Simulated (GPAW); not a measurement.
Runs of GPAW 26.7.0 on Cu3N. It takes space group Pm-3m (No. 221, cubic). Conventional cell: a = 3.807 Å, b = 3.807 Å, c = 3.807 Å, α = 90.00°, β = 90.00°, γ = 90.00°. Cu (site symmetry 4/mmm) is surrounded by 2 N at 1.90 Å. N (site symmetry m-3m) has 6 Cu at 1.90 Å as nearest neighbours. 

```csv
task,level,potentials or basis,k mesh,maxiter,band path,band points,data set,other keys,gap on the mesh (eV),pressure (GPa),V0 of scaled cells (Å³/atom),B0 (GPa)
band structure,r2SCAN,"GPAW PAW data sets (gpaw-data 1.2.1), pw",6 × 6 × 6,150,"GXMGRX,MR",100,-,-,0.28,-0.9,-,-
single point,PBE,"GPAW PAW data sets (gpaw-data 1.2.1), pw",4 × 4 × 4,75,-,-,-,"several, not listed",0.16,4.0,-,-
band structure,LDA,"the program's PAW data sets (release 1.2.1) made for this functional, pw",6 × 6 × 6,150,"GXMGRX,MR",60,-,-,0.20,-7.8,-,-
equation of state,PBE,"JTH PAW 2.0, PBE, pw",6 × 6 × 6,150,-,-,"Cu jth, N jth",-,-,-,14.05,117
equation of state,vdW-DF-cx,"GPAW PAW data sets (gpaw-data 1.2.1), pw",6 × 6 × 6,150,-,-,-,-,-,-,14.09,118
equation of state,PBE+D3,"GPAW PAW data sets (gpaw-data 1.2.1), pw",6 × 6 × 6,150,-,-,-,-,-,-,(a),(b)
```

Alike in all rows: no spin polarisation; cell as given; cutoff (eV) 800; smearing fermi-dirac 0.05 eV.

Problem. Fill in the values left out.

Solution. (a) 13.80; (b) 125.

Caveats: with these Cu and Au data sets, volumes or pressures lay over 1.5 % or 2 GPa off other programs in two to four cells of ten (some runs); the run has no spin polarisation (some runs); the PAW data sets were made with another functional, which shifts forces and pressure a little (some runs); the program truncates these outside data sets (some runs).

A k mesh can miss the band edges.

Wall-clock times with 4 atoms in the input: PBE single point, 18 s; LDA band structure, 1.7 min; vdW-DF-cx equation of state, 3.8 min; PBE+D3 equation of state, 3.8 min; PBE equation of state, 5.4 min; r2SCAN band structure, 5.6 min. They ran on one thread of Arm Neoverse V2. The times give a sense of scale, and aren't a controlled comparison. The hosts were shared with other jobs.
